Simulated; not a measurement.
Crystal: LaTe.

```
CELL_PARAMETERS angstrom
0.00000 3.21800 3.21800
3.21800 0.00000 3.21800
3.21800 3.21800 0.00000
ATOMIC_POSITIONS crystal
La 0.00000 0.00000 0.00000
Te 0.50000 0.50000 0.50000
```

Program: an electronic-structure code. Alike in all runs: potentials or basis built-in PAW; cell as given. Hardware: 2 threads of Arm Neoverse V1 (shared host).

Question: Order these runs on this cell by their wall time, lowest first.
A. task band structure; level r2SCAN; spin SOC, no magnetisation; k mesh 5 × 5 × 5; cutoff (eV) 500; smearing fermi-dirac 0.05 eV; points for each segment of the path 14
B. task single point; level RPBE; spin off; k mesh 7 × 7 × 7; cutoff (eV) 420; smearing gaussian 0.1 eV
C. task density of states; level RPBE+D4+U; spin SOC, no magnetisation; U La f U = 5 eV; k mesh 5 × 5 × 5; cutoff (eV) 420; smearing gaussian 0.05 eV; hubbard projectors ortho-atomic (the default); double counting fll (the default)

Answer: B (1.4 s), C (12 s), A (74 s).

Caveats: the magnetic or orbital state may not be the lowest (some runs); U without spin polarisation on a metal has little footing (some runs); the U is typed as a test and isn't derived for this compound (some runs).
